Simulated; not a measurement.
## MgTl: single run

Input:

```yaml
crystal:
  lattice:
    - [3.678064, 0.0, 0.0]
    - [0.0, 3.678064, 0.0]
    - [0.0, 0.0, 3.678064]
  atoms:
    - { symbol: MGx, position: [0.0, 0.0, 0.0] }
    - { symbol: Tl, position: [0.5, 0.5, 0.5] }
  symmetry: { tolerance: 0.0003 }
kpoints:
  mp_grid: { grid: [5, 5, 5], shift: [0, 0, 0] }
magnetization:
  spin_polarized: false
scf:
  occupations: { method: fermi_dirac }
  max_iter: 80
hamiltonian:
  pseudopotentials: { kind: paw }
  xc: pbe
basis:
  ecutwfc: 420
output:
  forces: true
  stress: true
  eigenvalues: true
```

Launch command:

```bash
dft run input.yaml --threads 1 --pin off --max-ram 2560MiB --backend cpu --events-out ev --progress --plain --runs-dir out
```

Origin of the cell: a database entry, scaled a little.

Output:

```
Error: YAML parse error: error: line 7 column 17: `MGx` is not an element symbol (H … Og, case-exact)
 --> <input>:7:17
  |
5 |     - [0.0, 0.0, 3.678064]
6 |   atoms:
7 |     - { symbol: MGx, position: [0.0, 0.0, 0.0] }
  |                 ^ `MGx` is not an element symbol (H … Og, case-exact)
8 |     - { symbol: Tl, position: [0.5, 0.5, 0.5] }
9 |   symmetry: { tolerance: 0.0003 }
  |
```

Why did it fail?

It holds an unknown element: `crystal.atoms[0].symbol` typed as MGx. The input was rejected before any iteration.

Cost: the run behind this (2 atoms in its input) lasted 0.02 s of wall time on one thread of Intel Xeon Platinum 8375C (Ice Lake). The host was shared with other jobs. The program was a development build.
